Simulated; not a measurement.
Level of theory: DFT PBE, scalar-relativistic, plane waves, PAW. Settings: cutoff 420 eV, Γ-centred meshes spaced at most about 0.3 Å⁻¹, and about 0.25 Å⁻¹ or finer for metals (2π included), Gaussian smearing. No spin polarisation in the final relaxations.

These are static total energies at zero pressure.

Two forms of Nb4N3 were relaxed alike.

A.

```yaml
crystal:
  lattice:
    - [3.17706, 0.00000, 0.00000]
    - [-1.58853, 2.75141, 0.00000]
    - [0.00000, 0.00000, 10.94079]
  atoms:
    - { symbol: Nb, position: [0.00000, 0.00000, 0.50000] }
    - { symbol: Nb, position: [0.00000, 0.00000, 0.75588] }
    - { symbol: Nb, position: [0.00000, 0.00000, 0.24412] }
    - { symbol: Nb, position: [0.66667, 0.33333, 0.00000] }
    - { symbol: N, position: [0.66667, 0.33333, 0.37182] }
    - { symbol: N, position: [0.66667, 0.33333, 0.62818] }
    - { symbol: N, position: [0.33333, 0.66667, 0.00000] }
```

B.

```yaml
crystal:
  lattice:
    - [4.71942, 0.00000, 0.00000]
    - [0.00000, 4.71942, 0.00000]
    - [0.00000, 0.00000, 4.71942]
  atoms:
    - { symbol: Nb, position: [0.00000, 0.50000, 0.50000] }
    - { symbol: Nb, position: [0.50000, 0.00000, 0.50000] }
    - { symbol: Nb, position: [0.50000, 0.50000, 0.00000] }
    - { symbol: Nb, position: [0.50000, 0.50000, 0.50000] }
    - { symbol: N, position: [0.50000, 0.00000, 0.00000] }
    - { symbol: N, position: [0.00000, 0.50000, 0.00000] }
    - { symbol: N, position: [0.00000, 0.00000, 0.50000] }
```

Question: Which form is favoured at zero pressure, and by what margin per atom?

Answer: A is lower, by 1.23 eV/atom. A has space group P-6m2 (No. 187), 13.7 Å³/atom and no gap on its mesh; B has space group Pm-3m (No. 221), 15.0 Å³/atom and no gap. Counting N atoms around Nb (those within 1.25 times the shortest such distance or 1.15 times the sum of covalent radii, 1.27 where that leaves under three; the shortest distance is added where it exceeds 1.18 times the sum of covalent radii; a slash parts the counts of unlike sites), A has Nb 3/6 and B has Nb 4/12 from 3.3 Å. The denser one is the lower, and pressure would at first widen the difference. In A, Nb on a site of symmetry -6m2 has 6 N at 2.31 Å and 2 Nb at 2.80 Å; around Nb on a site of symmetry 3m lie 3 N at 2.31 Å and 1 Nb at 2.80 Å; N on a site of symmetry 3m is surrounded by 6 Nb at 2.31 Å; 2 more sites not described. In B, around Nb on a site of symmetry 4/mmm lie 2 Nb at 2.36 Å and 4 N at 2.36 Å; Nb on a site of symmetry m-3m is surrounded by 6 Nb at 2.36 Å; N is surrounded by 4 Nb at 2.36 Å. Both come from invented guesses. A third cell relaxed alike, in I4/mmm (a Materials Project cell), lies 0.70 eV/atom below the lower of the two.

A magnetic state wasn't ruled out in cells without spin, among them P-6m2, Pm-3m. Cells relaxed within their symmetry can be saddle points.

A's clear advantage over B probably comes from how each arrangement uses its nitrogen. B is effectively rock salt with one Nb on a nitrogen site and a vacant metal site. The misplaced Nb has no bonding N neighbours and is squeezed by 6 Nb at 2.36 Å, well below the spacing in niobium metal, so Nb 4d–N 2p bonding is lost while core repulsion rises. In A every Nb keeps close N neighbours, and the Nb–Nb contacts of 2.80 Å are ordinary metallic ones.

A is itself strained, however. Its coordinates include a flat NbN sheet whose in-plane bonds are far shorter than the 2.31 Å found elsewhere, and which is only loosely tied to the slabs on either side. The I4/mmm cell, lower by 0.70 eV/atom, is probably the known nitrogen-deficient rock-salt type, in which Nb keeps near-octahedral surroundings and the vacancies fall on the nitrogen sublattice. The comparison therefore ranks two unfavourable arrangements and doesn't identify A as the ground state of Nb4N3.

Time and hardware: 3 of the runs behind this (PBE cell relaxation; inputs of 7 atoms) took 44 s to 2.9 min of wall time each, on one thread of Intel Xeon Platinum 8259CL (Skylake/Cascade Lake). Launch command: `dft run input.yaml --threads 1 --pin off --max-ram 2560MiB --backend cpu --events-out ev --progress --plain --runs-dir out`. The hosts were shared, so the times are rough. The program was a development build.
